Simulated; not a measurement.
Ga: the change of pressure and energy less free atoms with volume scale

Results calculated with an electronic-structure code, not measured. Periodic Kohn-Sham DFT of a crystal at fixed atoms, scaled to volume_scale times the given cell; pressure positive in compression, energy less spherical unpolarised free atoms, largest_vzz the field gradient of largest size among the nuclei.

The cell before it is scaled or strained (space group C2/c, No. 15):
```
cell vectors (Å)
   1.3830    -4.0265     0.0000
   1.3830     4.0265     0.0000
  -0.1174     0.0000     3.3299
atoms (fractions of the cell vectors)
Ga  0.86900  0.13100  0.25000
Ga  0.13100  0.86900  0.75000
```

Settings of every row: method all-electron LAPW; functional PBE; relativity scalar; k mesh 14x14x11; filling fermi-dirac; smearing width 0.05 eV; basis error target 0.5 meV/atom; nucleus gaussian.

Atom start moment: 0 on all atoms.

| row | volume scale | V (Å³/atom) | pressure (GPa) | energy less free atoms (eV/atom) |
| --- | --- | --- | --- | --- |
| 1 | 0.9405 | 17.44 | 5.929 | -2.8554 |
| 2 | 0.98 | 18.172 | ? | ? |
| 3 | 1 | 18.543 | 1.767 | -2.8811 |
| 4 | 1.02 | 18.914 | 0.677 | -2.8839 |
| 5 | 1.06 | 19.656 | -1.119 | -2.8826 |

Question: what pressure and energy less free atoms should row 2 give?

Worked fit of pressure. Take u = (V_r/V)^(2/3) − 1 with V_r = 18.729 Å³ an atom, which is twice the finite (Eulerian) strain; such expansions in the strain, on which the Birch-Murnaghan equation of state is built, carry the rest volume and the bulk modulus. The shown rows have u = 0.04869, 0.00668, -0.00653, -0.03169. Least squares give pressure = 1.2028 + 82.643 × u + 296.2 × u² GPa; a straight line predicts inner rows, each left out in turn, worse (root mean square 0.3 against 0.0024 GPa). The rows lie off it by 0.000, -0.001, 0.001, 0.000. The pressure vanishes at u = -0.0154, or V = 19.17 Å³ an atom, and there the bulk modulus at fixed shape and fractions is B = −V dP/dV = (2/3)(1 + u) dP/du = 48.3 GPa. Letting shape and atoms relax would as a rule lower it, by much in layered, chain or molecular crystals. The withheld row has u = 0.02033, so the fit gives 1.2028 + 82.643 × (0.02033) + 296.2 × (0.02033)² = 3.005 GPa.

The calculation gave 3.01 GPa. The fit lies 0.005 GPa (0.071 % of the column's range) below it; its largest miss of a shown row is 0.001 GPa.

Worked fit of energy less free atoms. Take u = (V_r/V)^(2/3) − 1 with V_r = 18.729 Å³ an atom, which is twice the finite (Eulerian) strain; such expansions in the strain, on which the Birch-Murnaghan equation of state is built, carry the rest volume and the bulk modulus. The shown rows have u = 0.04869, 0.00668, -0.00653, -0.03169. Least squares give energy less free atoms = −2.88283 + 0.2175 × u + 7.102 × u² eV/atom; a straight line predicts inner rows, each left out in turn, worse (root mean square 0.0072 against 9.1e-05 eV/atom). All shown rows lie on it to the printed digit. Its lowest point lies at u = -0.0153, or V = 19.17 Å³ an atom, and the curvature there gives the bulk modulus at fixed shape and fractions, B = (4/9)(1 + u)² E″(u)/V = 51.2 GPa. Letting shape and atoms relax would as a rule lower it, by much in layered, chain or molecular crystals. The withheld row has u = 0.02033, so the fit gives −2.88283 + 0.2175 × (0.02033) + 7.102 × (0.02033)² = -2.8755 eV/atom.

The calculation gave -2.8756 eV/atom. The fit lies 0.0001 eV/atom (0.35 % of the column's range) above it, one unit of the last digit.

Cost: 5 timed runs behind this (inputs of 2 atoms) took 2.6 to 2.9 min of wall time each (median 2.7 min), on one thread (processor not recorded). The program was a development build.
